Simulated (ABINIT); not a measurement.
# ZrO2 (Fm-3m) in ABINIT: single point with PBE

Aim: the single point of ZrO2 with PBE.

Program: ABINIT 10.8.3 (patched build). These are calculated values, not measurements. Logs are shortened: lines on timing, memory, paths and dates and some standing lists are left out, and cuts for length are marked. The log counts tension as positive stress, the text compression.

**1. The crystal as given**

The structure is cubic, space group Fm-3m (No. 225). Conventional cell: a = 5.090 Å, b = 5.090 Å, c = 5.090 Å, α = 90.00°, β = 90.00°, γ = 90.00°. Around Zr (site symmetry m-3m) lie 8 O at 2.20 Å. O (site symmetry -43m) has 4 Zr at 2.20 Å as nearest neighbours.

Measurements of this composition are mostly on another form, of space group No. 14.

**2. Single point, PBE**

File run.abi:

```
# Pseudopotentials
pp_dirpath "./"
pseudos "Zr.upf, O.upf"

# Structure
acell 6.8016465252 6.8016465252 6.8016465252
rprim
     0.0000000000     0.7071067812     0.7071067812
     0.7071067812     0.0000000000     0.7071067812
     0.7071067812     0.7071067812     0.0000000000
ntypat 2
znucl 40 8
natom 3
typat 1 2 2
xred
     0.0000000000     0.0000000000     0.0000000000
     0.7500000000     0.7500000000     0.7500000000
     0.2500000000     0.2500000000     0.2500000000

# Plane-wave basis
ecut 35.0

# k points
kptopt 1
ngkpt 7 7 7
nshiftk 1
shiftk 0.0 0.0 0.0

# Exchange and correlation
ixc 11

# Bands and occupations
nband 16
occopt 3
tsmear 0.05 eV

# SCF cycle
nstep 100
tolvrs 1.0e-10

# Output
iomode 3
prtwf 0
prteig 0
prtebands 0
enunit 2
prtden 1
prtvha 1
prtvclmb 1
prtpot 1
prtelf 1
```

Potentials or basis: PseudoDojo NC SR PBE v0.4.1 standard.

Run with:

```console
mpirun --bind-to none -np 4 abinit run.abi > log 2>&1
```

run.abo:

```text
.Version 10.8.3 of ABINIT
 Symmetries : space group Fm -3 m (#225); Bravais cF (face-center cubic)
================================================================================
 Values of the parameters that define the memory need of the present run
     intxc =       0    ionmov =       0      iscf =       7    lmnmax =       6
     lnmax =       6     mgfft =      40  mpssoang =       3    mqgrid =    3001
     natom =       3  nloc_mem =       1    nspden =       1   nspinor =       1
    nsppol =       1      nsym =      48    n1xccc =    2501    ntypat =       2
    occopt =       3   xclevel =       2
       mpw =        2217          nfft =       64000          nkpt =          20
================================================================================
================================================================================

--------------------------------------------------------------------------------
------------- Echo of variables that govern the present computation ------------
--------------------------------------------------------------------------------
 -outvars: echo values of preprocessed input variables --------
            acell      6.8016465252E+00  6.8016465252E+00  6.8016465252E+00 Bohr
              amu      9.12240000E+01  1.59994000E+01
             ecut      3.50000000E+01 Hartree
           enunit           2
              ixc          11
         kptrlatt        7    0    0      0    7    0      0    0    7
          kptrlen      4.76115257E+01
            natom           3
            nband          16
            ngfft          40      40      40
             nkpt          20
            nstep         100
             nsym          48
           ntypat           2
           occopt           3
        prtebands           0
           prteig           0
           prtelf           1
           prtpot           1
         prtvclmb           1
           prtvha           1
            prtwf           0
            rprim      0.0000000000E+00  7.0710678120E-01  7.0710678120E-01
                       7.0710678120E-01  0.0000000000E+00  7.0710678120E-01
                       7.0710678120E-01  7.0710678120E-01  0.0000000000E+00
          spgroup         225
           tolvrs      1.00000000E-10
           tsmear      1.83746611E-03 Hartree
            typat      1  2  2
           xangst      0.0000000000E+00  0.0000000000E+00  0.0000000000E+00
                       3.8176090562E+00  3.8176090562E+00  3.8176090562E+00
                       1.2725363521E+00  1.2725363521E+00  1.2725363521E+00
            xcart      0.0000000000E+00  0.0000000000E+00  0.0000000000E+00
                       7.2142355719E+00  7.2142355719E+00  7.2142355719E+00
                       2.4047451906E+00  2.4047451906E+00  2.4047451906E+00
             xred      0.0000000000E+00  0.0000000000E+00  0.0000000000E+00
                       7.5000000000E-01  7.5000000000E-01  7.5000000000E-01
                       2.5000000000E-01  2.5000000000E-01  2.5000000000E-01
            znucl       40.00000    8.00000

================================================================================

 chkinp: Checking input parameters for consistency.

================================================================================
== DATASET  1 ==================================================================

--- !DatasetInfo
iteration_state: {dtset: 1, }
dimensions: {natom: 3, nkpt: 20, mband: 16, nsppol: 1, nspinor: 1, nspden: 1, mpw: 2217, }
cutoff_energies: {ecut:  35.0, pawecutdg:  -1.0, }
electrons: {nelect:   2.40000000E+01, charge:   0.00000000E+00, occopt:   3.00000000E+00, tsmear:   1.83746611E-03, }
meta: {optdriver: 0, ionmov: 0, optcell: 0, iscf: 7, paral_kgb: 0, }
...

 Exchange-correlation functional for the present dataset will be:
  GGA: Perdew-Burke-Ernzerhof functional - ixc=11
  J.P.Perdew, K.Burke, M.Ernzerhof, PRL 77, 3865 (1996)

 Real(R)+Recip(G) space primitive vectors, cartesian coordinates (Bohr,Bohr^-1):
 R(1)=  0.0000000  4.8094904  4.8094904  G(1)= -0.1039611  0.1039611  0.1039611
 R(2)=  4.8094904  0.0000000  4.8094904  G(2)=  0.1039611 -0.1039611  0.1039611
 R(3)=  4.8094904  4.8094904  0.0000000  G(3)=  0.1039611  0.1039611 -0.1039611
 Unit cell volume ucvol=  2.2249855E+02 bohr^3
 Angles (23,13,12)=  6.00000000E+01  6.00000000E+01  6.00000000E+01 degrees

 getcut: wavevector=  0.0000  0.0000  0.0000  ngfft=  40  40  40
         ecut(hartree)=     35.000   => boxcut(ratio)=   2.20824

 getcut : COMMENT -
  Note that boxcut > 2.2 ; recall that boxcut=Gcut(box)/Gcut(sphere) = 2
  is sufficient for exact treatment of convolution.
  Such a large boxcut is a waste : you could raise ecut
  e.g. ecut=   42.667935 Hartrees makes boxcut=2

--- Pseudopotential description ------------------------------------------------
- pspini: atom type   1  psp file is ./Zr.upf
12 -101130 2 -1 1622                          pspcod,pspxc,lmax,lloc,mmax
     nproj     2     2     2

- pspini: atom type   2  psp file is ./O.upf
12 -101130 2 -1 936                           pspcod,pspxc,lmax,lloc,mmax
     nproj     2     2     1

   7.48551670E+02                                ecore*ucvol(ha*bohr**3)
--------------------------------------------------------------------------------

================================================================================

--- !BeginCycle
iteration_state: {dtset: 1, }
solver: {iscf: 7, nstep: 100, nline: 4, wfoptalg: 0, }
tolerances: {tolvrs: 1.00E-10, }
...

     iter   Etot(hartree)      deltaE(h)  residm     vres2
 ETOT  1  -83.575296921615    -8.358E+01 1.010E-01 1.403E+03
 ETOT  2  -83.078192145529     4.971E-01 2.040E-02 3.327E+03
 ETOT  3  -83.893293551855    -8.151E-01 1.047E-02 6.468E+01
 ETOT  4  -83.902079965384    -8.786E-03 5.389E-03 2.121E+01
 ETOT  5  -83.904949611097    -2.870E-03 1.223E-03 2.194E+00
 ETOT  6  -83.905543012549    -5.934E-04 1.823E-03 9.779E-02
 ETOT  7  -83.905572042683    -2.903E-05 3.580E-04 1.232E-03
 ETOT  8  -83.905572404089    -3.614E-07 5.376E-04 2.871E-05
 ETOT  9  -83.905572413088    -9.000E-09 1.687E-04 6.808E-07
 ETOT 10  -83.905572413170    -8.158E-11 1.853E-04 9.150E-08
 ETOT 11  -83.905572413197    -2.723E-11 1.139E-04 6.979E-10
 ETOT 12  -83.905572413195     1.947E-12 9.715E-05 7.741E-12

 At SCF step   12       vres2   =  7.74E-12 < tolvrs=  1.00E-10 =>converged.

 Compute ELF
--------------------------------------------------------------------------------

 Compute kinetic energy density

 Compute gradient of the electron density
 Electron Localization Function (ELF) [min:0;max:1]
)     Maximum=    8.7985E-01  at reduced coord.    0.9250    0.9250    0.9500
)     Minimum=    2.7400E-07  at reduced coord.    0.0000    0.0000    0.0000
   Integrated=    7.6315E+01

--------------------------------------------------------------------------------
 End of ELF section

 Cartesian components of stress tensor (hartree/bohr^3)
  sigma(1 1)= -5.80675428E-05  sigma(3 2)=  0.00000000E+00
  sigma(2 2)= -5.80675428E-05  sigma(3 1)=  0.00000000E+00
  sigma(3 3)= -5.80675428E-05  sigma(2 1)=  0.00000000E+00

--- !ResultsGS
iteration_state: {dtset: 1, }
comment   : Summary of ground state results
lattice_vectors:
- [  0.0000000,   4.8094904,   4.8094904, ]
- [  4.8094904,   0.0000000,   4.8094904, ]
- [  4.8094904,   4.8094904,   0.0000000, ]
lattice_lengths: [   6.80165,    6.80165,    6.80165, ]
lattice_angles: [ 60.000,  60.000,  60.000, ] # degrees, (23, 13, 12)
lattice_volume:   2.2249855E+02
convergence: {deltae:  1.947E-12, res2:  7.741E-12, residm:  9.715E-05, diffor: null, }
etotal    :  -8.39055724E+01
entropy   :   0.00000000E+00
fermie    :   3.60657373E-01
cartesian_stress_tensor: # hartree/bohr^3
- [ -5.80675428E-05,   0.00000000E+00,   0.00000000E+00, ]
- [  0.00000000E+00,  -5.80675428E-05,   0.00000000E+00, ]
- [  0.00000000E+00,   0.00000000E+00,  -5.80675428E-05, ]
pressure_GPa:   1.7084E+00
xred      :
- [  0.0000E+00,   0.0000E+00,   0.0000E+00, Zr]
- [  7.5000E-01,   7.5000E-01,   7.5000E-01,  O]
- [  2.5000E-01,   2.5000E-01,   2.5000E-01,  O]
cartesian_forces: # hartree/bohr
- [ -8.95777310E-28,   2.98592437E-28,   2.98592437E-28, ]
- [  1.79366203E-43,  -1.49296218E-27,   1.64225840E-27, ]
- [  8.95777310E-28,   1.19436975E-27,  -1.94085084E-27, ]
force_length_stats: {min:   9.90319078E-28, max:   2.44864004E-27, mean:   1.88613566E-27, }
...

 Integrated electronic density in atomic spheres:
 ------------------------------------------------
 Atom  Sphere_radius  Integrated_density
    1        2.00000          8.23749946
    2        2.00000          6.34125838
    3        2.00000          6.34125838
================================================================================

 ----iterations are completed or convergence reached----

 Mean square residual over all n,k,spin=   11.059E-07; max=  97.153E-06
 reduced coordinates (array xred) for    3 atoms
       0.000000000000      0.000000000000      0.000000000000
       0.750000000000      0.750000000000      0.750000000000
       0.250000000000      0.250000000000      0.250000000000
 rms dE/dt=  6.2597E-27; max dE/dt=  6.4623E-27; dE/dt below (all hartree)
    1       0.000000000000      0.000000000000      0.000000000000
    2       0.000000000000     -0.000000000000      0.000000000000
    3       0.000000000000      0.000000000000     -0.000000000000

 cartesian coordinates (angstrom) at end:
    1      0.00000000000000     0.00000000000000     0.00000000000000
    2      3.81760905616730     3.81760905616730     3.81760905616730
    3      1.27253635205577     1.27253635205577     1.27253635205577

 cartesian forces (hartree/bohr) at end:
    1     -0.00000000000000     0.00000000000000     0.00000000000000
    2      0.00000000000000    -0.00000000000000     0.00000000000000
    3      0.00000000000000     0.00000000000000    -0.00000000000000
 frms,max,avg= 1.1500009E-27 1.9408508E-27   0.000E+00  0.000E+00  0.000E+00 h/b

 cartesian forces (eV/Angstrom) at end:
    1     -0.00000000000000     0.00000000000000     0.00000000000000
    2      0.00000000000000    -0.00000000000000     0.00000000000000
    3      0.00000000000000     0.00000000000000    -0.00000000000000
 frms,max,avg= 5.9135424E-26 9.9802563E-26   0.000E+00  0.000E+00  0.000E+00 e/A
 length scales=  6.801646525200  6.801646525200  6.801646525200 bohr
              =  3.599276335312  3.599276335312  3.599276335312 angstroms
 Fermi (or HOMO) energy (hartree) =   0.36066   Average Vxc (hartree)=  -0.44006
 Eigenvalues (hartree) for nkpt=  20  k points:
 kpt#   1, nband= 16, wtk=  0.00292, kpt=  0.0000  0.0000  0.0000 (reduced coord)
  -1.45840   -0.64335   -0.64335   -0.64335   -0.35761   -0.26321    0.11708    0.11708
   0.11708    0.28932    0.28932    0.28932    0.43257    0.43257    0.55178    0.65260
      occupation numbers for kpt#   1
   2.00000    2.00000    2.00000    2.00000    2.00000    2.00000    2.00000    2.00000
   2.00000    2.00000    2.00000    2.00000    0.00000    0.00000    0.00000    0.00000
 prteigrs : prtvol=0 or 1, do not print more k-points.

 Fermi (or HOMO) energy (eV) =   9.81399   Average Vxc (eV)= -11.97477
 Eigenvalues (   eV  ) for nkpt=  20  k points:
 kpt#   1, nband= 16, wtk=  0.00292, kpt=  0.0000  0.0000  0.0000 (reduced coord)
 -39.68513  -17.50653  -17.50653  -17.50653   -9.73104   -7.16226    3.18585    3.18585
   3.18585    7.87270    7.87270    7.87270   11.77095   11.77095   15.01482   17.75823
 prteigrs : prtvol=0 or 1, do not print more k-points.

--- !EnergyTerms
iteration_state     : {dtset: 1, }
comment             : Components of total free energy in Hartree
kinetic             :  3.65854193586974E+01
hartree             :  1.34717175015234E+01
xc                  : -1.84764596297862E+01
Ewald energy        : -6.75616558118513E+01
psp_core            :  3.36429915557849E+00
local_psp           : -5.14713592740197E+01
non_local_psp       :  1.82466286662532E-01
internal            : -8.39055724131953E+01
'-kT*entropy'       :  1.86203541926370E-15
total_energy        : -8.39055724131953E+01
total_energy_eV     : -2.28318693912559E+03
band_energy         : -5.53149718227587E+00
...

 Cartesian components of stress tensor (hartree/bohr^3)
  sigma(1 1)= -5.80675428E-05  sigma(3 2)=  0.00000000E+00
  sigma(2 2)= -5.80675428E-05  sigma(3 1)=  0.00000000E+00
  sigma(3 3)= -5.80675428E-05  sigma(2 1)=  0.00000000E+00

-Cartesian components of stress tensor (GPa)         [Pressure=  1.7084E+00 GPa]
- sigma(1 1)= -1.70840609E+00  sigma(3 2)=  0.00000000E+00
- sigma(2 2)= -1.70840609E+00  sigma(3 1)=  0.00000000E+00
- sigma(3 3)= -1.70840609E+00  sigma(2 1)=  0.00000000E+00

== END DATASET(S) ==============================================================
================================================================================

 -outvars: echo values of variables after computation  --------
            acell      6.8016465252E+00  6.8016465252E+00  6.8016465252E+00 Bohr
           etotal     -8.3905572413E+01
            fcart     -8.9577731017E-28  2.9859243672E-28  2.9859243672E-28
                       1.7936620343E-43 -1.4929621836E-27  1.6422584020E-27
                       8.9577731017E-28  1.1943697469E-27 -1.9408508387E-27
            rprim      0.0000000000E+00  7.0710678120E-01  7.0710678120E-01
                       7.0710678120E-01  0.0000000000E+00  7.0710678120E-01
                       7.0710678120E-01  7.0710678120E-01  0.0000000000E+00
           strten     -5.8067542822E-05 -5.8067542822E-05 -5.8067542822E-05
                       0.0000000000E+00  0.0000000000E+00  0.0000000000E+00
           xangst      0.0000000000E+00  0.0000000000E+00  0.0000000000E+00
                       3.8176090562E+00  3.8176090562E+00  3.8176090562E+00
                       1.2725363521E+00  1.2725363521E+00  1.2725363521E+00
             xred      0.0000000000E+00  0.0000000000E+00  0.0000000000E+00
                       7.5000000000E-01  7.5000000000E-01  7.5000000000E-01
                       2.5000000000E-01  2.5000000000E-01  2.5000000000E-01
 Calculation completed.
```

It took 7.7 s on 4 MPI ranks of Arm Neoverse V2, shared host; peak memory 0.28 GiB.

What came out:

```yaml
Free_energy: -2283.1869 eV
Band_gap_on_the_k_mesh: 3.45 eV, indirect (least direct gap 3.90 eV)
Valence_electrons_inside_the_program's_atomic_spheres: Zr 8.24; O 6.34
```

Caveat: the cutoff is too short for stress, so the log's stress isn't used; an odd mesh through Γ misses points on the zone boundary, where band edges often lie. PBE gaps usually lie below the measured ones, often by a third to a half.
